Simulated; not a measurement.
## CaF₂: stiffness from a series of strains

```
CELL_PARAMETERS angstrom
0.00000 2.73125 2.73125
2.73125 0.00000 2.73125
2.73125 2.73125 0.00000
ATOMIC_POSITIONS crystal
Ca 0.00000 0.00000 0.00000
F 0.25000 0.25000 0.25000
F 0.75000 0.75000 0.75000
```

Atoms are numbered in the order listed.

The cell is COD entry 5000222, as deposited and not checked against the literature; nothing was relaxed.

All numbers below come from DFT, PBEsol, all-electron LAPW, scalar-relativistic.

Settings: a Γ-centred 8×8×8 k mesh, Fermi–Dirac smearing of 0.02 eV, basis error target 1 meV/atom, no spin polarisation.

The strain is applied along the Cartesian axes of the cell as listed (the other components stay zero). Fractional coordinates are held (clamped ions).

σ is the change of stress from the unstrained cell, whose pressure is -1.91 GPa (positive in compression); in σ tension is positive, so slopes are stress–strain coefficients at that pressure.

Only quantities that a quadratic follows smoothly over the whole series are listed; rougher ones are left out.

```
    εzz  σzz (GPa)  σxx (GPa)
-0.0300      -4.99      -1.32
-0.0200      -3.25      -0.85
-0.0100      -1.59      -0.41
 0.0000       0.00       0.00
 0.0200       2.98       0.71
 0.0300       4.38       1.02
```

**Question.** Fit the series and read off the stiffness at zero strain.

**Answer.** Least-squares fits y = p0 + p1 x + p2 x² to the rows give σzz (GPa): p1 = 156, p2 = -340; σxx (GPa): p1 = 39, p2 = -160. So C11 = 156 GPa and C12 = 39 GPa, which gives B = (C11 + 2 C12)/3 = 78 GPa.

**Question.** One run, at εzz = 0.0100, is withheld. Predict its row.

**Answer.** The fits give 1.53, 0.37; the run gave 1.52, 0.37.

Run times: 7 timed runs behind this (inputs of 3 atoms) needed 16 to 19 s of wall time each (median 16 s), on one thread of Arm Neoverse V1. Launch command: `dft run input.yaml --threads 1 --pin off --max-ram 6144MiB --backend cpu --events-out ev --progress --plain --runs-dir out`. The hosts were shared, so the times are rough. The program was a development build.
